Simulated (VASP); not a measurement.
# MnIr (P4/mmm) in VASP: a series of runs, part 2 of 2

VASP 6.6.1.

### 3 Single point, PBE, collinear spin, typed start

INCAR reads:

```
SYSTEM = MnIr
  ALGO = Normal
  EDIFF = 1E-6
  ENCUT = 520
  GGA = PE
  ISIF = 2
  ISMEAR = -1
  ISPIN = 2
  LASPH = .True.
  LCHARG = .False.
  LMAXMIX = 4
  LORBIT = 11
  LREAL = .False.
  LWAVE = .False.
  MAGMOM = 4.5 0
  NBANDS = 22
  NELM = 150
  PREC = Accurate
  SIGMA = 0.05
```

KPOINTS reads:

```
k-points
0
Gamma
  10 10 8
  0 0 0
```

POSCAR reads:

```
MnIr
1.0
    2.7258966400      0.0000000000      0.0000000000
    0.0000000000      2.7258966400      0.0000000000
    0.0000000000      0.0000000000      3.6430000000
Mn Ir
1 1
Direct
    0.5000000000      0.5000000000      0.5000000000
    0.0000000000      0.0000000000      0.0000000000
```

Potentials or basis: VASP PAW PBE potentials, release 64 (Mn_pv, Ir).

The run is started by

```console
$ cat potpaw_PBE.64/Mn_pv/POTCAR potpaw_PBE.64/Ir/POTCAR > POTCAR
$ mpirun -np 1 vasp_std > vasp.out
```

OUTCAR:

```text
SYSTEM = MnIr
   EDIFF = 1E-6
   ENCUT = 520
   GGA = PE
   ISIF = 2
   ISMEAR = -1
   ISPIN = 2
   LASPH = .True.
   LORBIT = 11
   LREAL = .False.
   NELM = 150
   PREC = Accurate

 ion  position               nearest neighbor table
   1  0.500  0.500  0.500-   2 2.65   2 2.65   2 2.65   2 2.65   2 2.65   2 2.65   2 2.65   2 2.65

   2  0.000  0.000  0.000-   1 2.65   1 2.65   1 2.65   1 2.65   1 2.65   1 2.65   1 2.65   1 2.65

  LATTYP: Found a simple tetragonal cell.
 ALAT       =     2.7258966400
 C/A-ratio  =     1.3364409885

  Lattice vectors:

 A1 = (   2.7258966400,   0.0000000000,   0.0000000000)
 A2 = (   0.0000000000,   2.7258966400,   0.0000000000)
 A3 = (   0.0000000000,   0.0000000000,   3.6430000000)

Analysis of symmetry for initial positions (statically):
=====================================================================
 Subroutine PRICEL returns:
 Original cell was already a primitive cell.

 Routine SETGRP: Setting up the symmetry group for a
 simple tetragonal supercell.

 Subroutine GETGRP returns: Found 16 space group operations
 (whereof 16 operations were pure point group operations)
 out of a pool of 16 trial point group operations.

The static configuration has the point symmetry D_4h.

[... 793 lines left out ...]
      5       3.4771      1.00000
      6       3.4832      1.00000
[... 589 lines left out ...]
     21      29.6576      0.00000
     22      32.8276      0.00000

 [... further k-points ...]
[... 5 lines left out ...]
  --------------------------------------------------------------------------------------
  -------------------------------------------------------------------------------------
  Total       -2.1393316     -2.1393316     -0.9720188      0.0000000      0.0000000      0.0000000
  in kB     -126.6224607   -126.6224607    -57.5317147      0.0000000      0.0000000      0.0000000
  external PRESSURE =    -103.5922120 kB  Pullay stress =       0.0000000 kB

 VOLUME and BASIS-vectors are now :
 -----------------------------------------------------------------------------
  energy-cutoff  :      520.00
  volume of cell :       27.07
      direct lattice vectors                 reciprocal lattice vectors
     2.725896640  0.000000000  0.000000000     0.366851767  0.000000000  0.000000000
     0.000000000  2.725896640  0.000000000     0.000000000  0.366851767  0.000000000
     0.000000000  0.000000000  3.643000000     0.000000000  0.000000000  0.274499039

 POSITION                                       TOTAL-FORCE (eV/Angst)
 -----------------------------------------------------------------------------------
      1.36295      1.36295      1.82150         0.000000      0.000000      0.000000
      0.00000      0.00000      0.00000         0.000000      0.000000      0.000000
 -----------------------------------------------------------------------------------
    total drift:                               -0.000000      0.000000      0.000000

  FREE ENERGIE OF THE ION-ELECTRON SYSTEM (eV)
  ---------------------------------------------------
  free  energy   TOTEN  =       -18.1153677445 eV

  energy  without entropy=      -18.0986906987  energy(sigma->0) =      -18.10702922

 total charge

# of ion       s       p       d       tot
------------------------------------------
    1        0.339   6.320   5.033  11.692
    2        0.713   0.694   6.939   8.346
--------------------------------------------------
tot          1.052   7.014  11.972  20.038

 magnetization (x)

# of ion       s       p       d       tot
------------------------------------------
    1        0.007   0.010   1.698   1.714
    2       -0.020  -0.037  -0.135  -0.191
--------------------------------------------------
tot         -0.013  -0.027   1.563   1.523
```

OSZICAR:

```text
N       E                     dE             d eps       ncg     rms          rms(c)
DAV:   1     0.203161372649E+03    0.20316E+03   -0.11448E+04  9368   0.116E+03
DAV:   2    -0.121153145864E+02   -0.21528E+03   -0.20213E+03  9366   0.340E+02
DAV:   3    -0.194298164204E+02   -0.73145E+01   -0.72435E+01 10596   0.725E+01
DAV:   4    -0.195068499432E+02   -0.77034E-01   -0.77013E-01 10608   0.691E+00
DAV:   5    -0.195085134817E+02   -0.16635E-02   -0.16635E-02 11114   0.108E+00    0.205E+01
DAV:   6    -0.229267617047E+02   -0.34182E+01   -0.34348E+01 10232   0.478E+01    0.278E+01
DAV:   7    -0.183697987357E+02    0.45570E+01   -0.32681E+01 10490   0.453E+01    0.665E+00
DAV:   8    -0.180829638137E+02    0.28683E+00   -0.16289E+00 10162   0.964E+00    0.206E+00
DAV:   9    -0.181186416703E+02   -0.35678E-01   -0.69282E-02 10422   0.231E+00    0.720E-01
DAV:  10    -0.181159847398E+02    0.26569E-02   -0.69612E-03 10922   0.571E-01    0.387E-01
DAV:  11    -0.181153776439E+02    0.60710E-03   -0.76802E-04 10630   0.209E-01    0.147E-01
DAV:  12    -0.181153622374E+02    0.15406E-04   -0.16672E-04 11190   0.111E-01    0.444E-02
DAV:  13    -0.181153675489E+02   -0.53115E-05   -0.35297E-05 11220   0.374E-02    0.123E-02
DAV:  14    -0.181153677445E+02   -0.19562E-06   -0.18088E-06  9112   0.119E-02
   1 F= -.18115368E+02 E0= -.18107029E+02  d E =-.166770E-01  mag=     1.5621
```

It took 61 s on 1 thread of Intel Xeon Platinum 8488C (Sapphire Rapids), shared host; peak memory 0.21 GiB.

Results:

```yaml
Free_energy: -18.1154 eV
Pressure: -10.4 GPa
Band_gap_on_the_k_mesh: none (metal or under the smearing width)
Net_moment: 1.56 μB per cell
Site_moments: Mn +1.71; Ir -0.19 μB
Valence_electrons_inside_the_program's_atomic_spheres: Mn 11.69; Ir 8.35
```

Levels at points of the mesh, in eV from the Fermi level:
Spin up:
```csv
k point,band 8,band 9,band 10,band 11,band 12,band 13,band 14,band 15,band 16,band 17
"(0.00, 0.00, 0.00)",-2.52,-1.79,-1.02,-0.59,0.83,1.21,1.21,3.14,11.84,12.05
"(0.50, 0.00, 0.00)",-2.57,-2.40,-1.84,-1.44,-0.77,-0.57,1.48,3.31,11.67,11.96
"(0.50, 0.50, 0.00)",0.04,0.42,0.86,1.25,1.25,1.93,1.95,1.95,8.86,11.76
"(0.00, 0.00, 0.50)",-1.79,-1.49,-1.23,-1.23,-1.01,-1.01,-0.59,0.31,16.45,16.46
"(0.50, 0.00, 0.50)",-2.60,-1.98,-0.18,-0.13,0.21,0.77,0.97,1.01,6.22,8.65
"(0.50, 0.50, 0.50)",-2.56,-2.56,-1.12,-0.71,0.43,1.93,7.85,7.85,8.94,9.29
```
Spin down:
```
           k point  band 7  band 8  band 9  band 10  band 11  band 12  band 13  band 14
(0.00, 0.00, 0.00)   -2.12   -2.12   -0.79    -0.20     1.09     1.98     2.07     2.07
(0.50, 0.00, 0.00)   -3.34   -1.96   -1.29    -0.96    -0.75     0.50     0.63     2.91
(0.50, 0.50, 0.00)   -4.87    1.79    1.86     1.88     2.06     2.06     2.11     2.21
(0.00, 0.00, 0.50)   -1.81   -1.65   -1.38    -1.38     0.17     0.34     0.34     0.46
(0.50, 0.00, 0.50)   -2.32   -2.05   -0.32    -0.05    -0.04     1.50     1.81     1.84
(0.50, 0.50, 0.50)   -2.08   -1.55   -1.55    -0.74     1.07     1.80     1.89     8.20
```

The run has no spin-orbit coupling, so splittings on Ir are missing.

### 4 Single point, PBE, collinear spin, typed start (parallel moments scaled by 0.03, plain SCF)

INCAR reads:

```
PREC = Accurate ; ENCUT = 520
EDIFF = 1E-6 ; ISMEAR = -1
SIGMA = 0.05 ; LREAL = False
LASPH = True ; NELM = 150
ALGO = Fast ; ISIF = 2
LWAVE = False ; LCHARG = False
ISPIN = 2 ; MAGMOM = 0.14 0.03
LORBIT = 11 ; LMAXMIX = 4
GGA = PE ; NBANDS = 22
```

KPOINTS reads:

```
regular mesh
0
Gamma
  10 10 8
```

POSCAR is that of step 3.

The run is started by

```console
$ cat potpaw_PBE.64/Mn_pv/POTCAR potpaw_PBE.64/Ir/POTCAR > POTCAR
$ mpirun -np 1 vasp_std > vasp.out
```

Run time: 87 s. Hardware: 1 thread of Intel Xeon Platinum 8488C (Sapphire Rapids), shared host; peak memory 0.21 GiB.

It converged, with:

| Item | Value |
| --- | --- |
| Free energy | -17.9564 eV |
| Pressure | -16.9 GPa |
| Band gap on the k mesh | none (metal or under the smearing width) |
| Net moment | 0.00 μB per cell |
| Valence electrons inside the program's atomic spheres | Mn 11.71; Ir 8.32 |

Stress tensor (GPa, compression positive):
```
-19.67   0.00   0.00
  0.00 -19.67   0.00
  0.00   0.00 -11.31
```

Levels at points of the mesh, in eV from the Fermi level:
Spin up:
```
           k point  band 7  band 8  band 9  band 10  band 11  band 12  band 13  band 14  band 15  band 16
(0.00, 0.00, 0.00)   -2.33   -2.33   -1.31    -0.52     0.16     1.16     1.55     1.55     3.23    12.06
(0.50, 0.00, 0.00)   -3.56   -1.98   -1.84    -1.77    -0.74    -0.51    -0.09     2.14     3.22    11.94
(0.50, 0.50, 0.00)   -5.09    0.98    1.09     1.27     1.66     1.66     1.79     2.02     2.02     9.01
(0.00, 0.00, 0.50)   -2.18   -1.86   -1.38    -1.38    -0.58    -0.35    -0.35     0.15     0.41    16.61
(0.50, 0.00, 0.50)   -2.51   -2.38   -1.15    -0.09    -0.08     0.94     1.18     1.21     1.40     6.32
(0.50, 0.50, 0.50)   -2.77   -2.05   -2.05    -0.80    -0.09     1.09     1.80     7.97     7.97     9.34
```
Spin down:
| k point | band 7 | band 8 | band 9 | band 10 | band 11 | band 12 | band 13 | band 14 | band 15 | band 16 |
| --- | --- | --- | --- | --- | --- | --- | --- | --- | --- | --- |
| (0.00, 0.00, 0.00) | -2.33 | -2.33 | -1.31 | -0.52 | 0.16 | 1.16 | 1.55 | 1.55 | 3.23 | 12.06 |
| (0.50, 0.00, 0.00) | -3.56 | -1.98 | -1.84 | -1.77 | -0.74 | -0.51 | -0.09 | 2.14 | 3.22 | 11.94 |
| (0.50, 0.50, 0.00) | -5.09 | 0.99 | 1.08 | 1.27 | 1.66 | 1.66 | 1.79 | 2.02 | 2.02 | 9.01 |
| (0.00, 0.00, 0.50) | -2.18 | -1.86 | -1.38 | -1.38 | -0.58 | -0.35 | -0.35 | 0.15 | 0.41 | 16.61 |
| (0.50, 0.00, 0.50) | -2.51 | -2.38 | -1.15 | -0.09 | -0.08 | 0.94 | 1.18 | 1.21 | 1.40 | 6.32 |
| (0.50, 0.50, 0.50) | -2.77 | -2.05 | -2.05 | -0.80 | -0.09 | 1.09 | 1.80 | 7.97 | 7.97 | 9.35 |

Caveat: so large a pressure means that the cell lies far from this level's equilibrium, or that cutoff or potentials fall short. The run has no spin-orbit coupling, so splittings on Ir are missing.
